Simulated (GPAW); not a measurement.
**BaGaSnH in GPAW: convergence with smearing width (eV)**

Input of the first run (smearing width (eV) 0.5); the others differ in this setting and in those tied to it:

run.py

```python
from ase.dft.bandgap import bandgap
from ase.io import read, write
from ase.units import GPa
from gpaw import GPAW, PW

atoms = read('BaGaSnH.xyz')

calc = GPAW(mode=PW(600),
            xc='LDA',
            kpts={'size': (4, 4, 3), 'gamma': True},
            occupations={'name': 'marzari-vanderbilt', 'width': 0.5},
            nbands=26,
            convergence={'density': 1e-05, 'energy': 1e-05},
            maxiter=100,
            txt='gpaw.txt')
atoms.calc = calc
energy = atoms.get_potential_energy()
forces = atoms.get_forces()
stress = atoms.get_stress()
calc.write('gs.gpw')
write('result.traj', atoms)
print(f'Energy: {energy:.6f} eV')
print('Forces (eV/A):')
print(forces.round(4))
print('Stress (GPa):', (stress / GPa).round(3))
print('Fermi level:', round(calc.get_fermi_level(), 4), 'eV')
print(f'Gap: {bandgap(calc)[0]:.4f} eV, direct: {bandgap(calc, direct=True)[0]:.4f} eV')
```

BaGaSnH.xyz

```xyz
4
Lattice="4.5914000000 0.0000000000 0.0000000000 -2.2957000000 3.9762690389 0.0000000000 0.0000000000 0.0000000000 5.4257000000" Properties=species:S:1:pos:R:3 pbc="T T T"
Ba    -0.0000000002      2.6508460261      0.0000000000
Sn     2.2957000002      1.3254230128      2.4925665800
Ga     0.0000000000      0.0000000000      3.1886838900
H      0.0000000000      0.0000000000      4.9330464400
```

Potentials or basis: the program's PAW data sets (release 1.2.1) made for this functional, pw.

Command:

```sh
$ OMP_NUM_THREADS=1 python run.py
```

Hardware: 1 thread of Arm Neoverse V1, on a shared host.

```csv
smearing width (eV),"energy less the tightest run, at zero smearing (meV/atom)",pressure (GPa),largest force (eV/Å),gap on the mesh (eV),SCF cycles,CPU time (s),peak memory (GiB)
0.5,13.30,-3.54,0.154,0.000,10,15,0.18
0.3,1.07,-3.41,0.130,0.586,10,15,0.18
0.2,0.68,-3.42,0.132,0.585,10,15,0.18
0.15,0.51,-3.42,0.132,0.585,10,15,0.18
0.1,0.34,-3.42,0.132,0.585,10,15,0.18
0.05,0.17,-3.42,0.132,0.585,10,15,0.18
0.025,0.00,-3.42,0.132,0.585,10,14,0.18
0.01,0.00,-3.42,0.132,0.585,10,14,0.19
```

Against the tightest run, the energy stays within 1 meV/atom from 0.2 on; the pressure stays within 0.1 GPa from 0.3 on; the largest force stays within 0.005 eV/Å from 0.3 on; the gap on the mesh stays within 0.01 eV from 0.3 on. The tightest run that finished is the yardstick and may itself not be fully converged.

Caveat, for the tightest run too: the k mesh is coarse; this smearing can pin the Fermi level at a band edge; spin-orbit coupling is left out, which moves the levels of the heavy elements; an odd mesh through Γ misses points on the zone boundary, where band edges often lie.
